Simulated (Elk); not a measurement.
Runs of Elk 11.2.3 (patched build) on BiTe. The structure is trigonal, space group R-3m (No. 166). Conventional cell: a = 4.845 Å, b = 4.845 Å, c = 9.952 Å, α = 90.00°, β = 90.00°, γ = 120.00°. Around Bi (site symmetry -3m) lie 6 Te at 3.25 Å. Around Te (site symmetry -3m) lie 6 Bi at 3.25 Å. The cell comes from a database or a generator and needn't be the stable form of this composition.

```tsv
task	level	potentials or basis	gmaxvr	nxlo	lorbcnd	epspot	tforce	rgkmax	gap on the mesh (eV)	V0 of scaled cells (Å³/atom)	B0 (GPa)
equation of state	PBE	APW+lo converged	20	2	yes	1e-06	yes	10	-	33.86	(a)
single point	PBEsol	APW+lo converged	20	2	yes	1e-06	yes	10	none	-	-
single point	PBE	APW+lo	14	-	-	1e-06	yes	8	none	-	-
single point	PBE	APW+lo converged	20	2	yes	1e-06	yes	10	none	-	-
equation of state	PBEsol	APW+lo converged	20	2	yes	1e-06	yes	10	-	32.21	55
```

Alike in all rows: no spin polarisation; cell as given; k mesh 7 × 7 × 7; smearing fermi-dirac 0.05 eV.

Q: Fill in the values left out.

A: (a) 48.

Caveats: spin-orbit coupling is left out, which moves the levels of the heavy elements; the cell was scaled at fixed shape and fractional positions, which overstates the stiffness of a crystal with free parameters, most of all of layers and chains (some runs).

A k mesh can miss the band edges, and the runs leave out spin-orbit coupling on Bi, Te.

A gap of «none» marks a metal or a gap under the smearing width.

Not every run made on this cell is shown here.

Wall times with 2 atoms in the input: PBE single point (3 runs), 29 s to 9.3 min each; PBEsol single point (2 runs), 1.9 to 11 min each. They ran on 2 threads of Arm Neoverse V2. Launch command: `OMP_NUM_THREADS=2 elk`. The times give a sense of scale, and aren't a controlled comparison. The hosts were shared with other jobs, which can slow a run.
